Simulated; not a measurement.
## Settings and field gradients in CsCa2Ta3O10

Cell: a Materials Project structure (computed, not necessarily an observed phase).

```cif
data_CsCa2Ta3O10
_symmetry_space_group_name_H-M 'P4/mmm'
_symmetry_Int_Tables_number 123
_cell_length_a 3.9506
_cell_length_b 3.9506
_cell_length_c 15.5136
_cell_angle_alpha 90.000
_cell_angle_beta 90.000
_cell_angle_gamma 90.000
loop_
_atom_site_label
_atom_site_type_symbol
_atom_site_symmetry_multiplicity
_atom_site_Wyckoff_symbol
_atom_site_fract_x
_atom_site_fract_y
_atom_site_fract_z
Cs Cs 1 d 0.5000 0.5000 0.5000
Ca Ca 2 h 0.5000 0.5000 0.8519
Ta4 Ta 1 a 0.0000 0.0000 0.0000
Ta5 Ta 2 g 0.0000 0.0000 0.2754
O7 O 2 g 0.0000 0.0000 0.6086
O9 O 4 i 0.5000 0.0000 0.7512
O13 O 2 f 0.0000 0.5000 0.0000
O15 O 2 g 0.0000 0.0000 0.1270
```

One atom of each set is listed.

Reference run. Computed with an electronic-structure code: DFT, PBE, plane waves and PAW, scalar-relativistic, 420 eV cutoff, Γ-centred 5×5×2 k-points, Fermi–Dirac smearing 0.02 eV.

It gives V_zz (10²¹ V/m²) Ta4 -11.03 (η 0.00), O7 -3.98 (η 0.00), Ca 1.04 (η 0.00), among others. Each of these runs changes the input as listed (caps on SCF iterations aside):

A. total_charge: not typed → 1; kpoints.mp_grid.grid: [5, 5, 2] → [2, 2, 1]; scf.convergence.dr2_threshold: not typed → 1e-05
B. kpoints.mp_grid.grid: [5, 5, 2] → [8, 8, 3]; kpoints.mp_grid.shift: not typed → [0.5, 0.5, 0.5]

Problem. How does each run end, and how far do the gradients move?

Solution. 

```
run   Ta4 V_zz (η)   O7 V_zz (η)  Ca V_zz (η)  largest change of a gradient tensor, all atoms                                                                                                                                                  note
  A   -1.58 (0.00)  -5.39 (0.00)  0.71 (0.00)                                            9.45  converged; cell charge +1 on a uniform background; no gap left; mesh coarser than the reference's; odd number of electrons without spin polarisation
  B  -11.12 (0.00)  -3.98 (0.00)  1.04 (0.00)                                            0.09                                                                                                                                             converged
```

Run A moves them most, on Ta4 (V_zz from -11.03 to -1.58); against its own size the tensor moves most on Cs among sites above 0.3 (by 6.21, V_zz from 0.82 to 7.03).

Run A changes total_charge, kpoints.mp_grid.grid, scf.convergence.dr2_threshold together, so the table can't tell their shares apart.

Run B changes kpoints.mp_grid.grid, kpoints.mp_grid.shift together, so the table can't tell their shares apart.

On the reference run: The largest force is 0.3 eV/Å, so the atoms aren't at the calculated equilibrium and relaxing them would move these values. Without spin–orbit coupling the gradients at and beside Ta can be off by some per cent, at some sites by more. With these PAW files V_zz is typically within 2 to 3 % of all-electron values, but misses above 10 % occur on Ta.

Timing: 3 timed runs behind this (inputs of 16 atoms) took 13 to 42 s of wall time each, on one thread of Arm Neoverse V1. Launch command: `dft run input.yaml --threads 1 --pin off --max-ram 2560MiB --backend cpu --events-out ev --progress --plain --runs-dir out`. The hosts were shared, and the program was a development build.
